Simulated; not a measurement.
## HgPd: how the free axis answers a strain

HgPd, P4/mmm, a = 3.070 Å, c = 3.817 Å. The structure is a COD entry; whether it is the stable form wasn't checked. The program: PBE, PAW, 420 eV, Γ-centred 14×14×12 mesh on 2 atoms, Gaussian smearing 0.10 eV; no spin polarisation. Series: biaxial strain in the a-b plane, c and atoms relaxed; x is the strain in per cent. y is the change of c in per cent of 3.817 Å.

```tsv
x (%)	y (%)
-4.5	?
-3.0	4.11
-1.5	2.08
0.0	0.00
1.5	-2.51
3.0	-5.04
4.5	-7.86
```

Problem. Fit y = c1 x + c2 x² to the other rows, say what c1 measures, and predict the missing y.

Solution. Least squares on the rows shown. y = −1.521 x − 0.05135 x². With no stress along c, c1 = −2C13/C33 = -1.521. At −2 the volume would not change at all; a value this near to it means that the crystal resists a change of volume much more than one of shape. At x = -4.5 the fit asked for gives 5.80 %. The run gave 6.19 %, so the fit is 0.39 % too low, 2.8 % of the span of the series, against an rms of 0.06 % on the fitted rows. The row lies outside the fitted range. With a term in x³ added, a fit to the same known rows predicts 5.68 %, further off still.

Spin–orbit coupling is left out, which can shift energies with elements as heavy as these.

Wall time of the runs with 2 atoms in the input, where recorded: PBE single point, 10 s; PBE cell relaxation (6 runs), 21 to 36 s each. They ran on one thread (processor not recorded). Each time covers all that its run computed. The program was a development build.
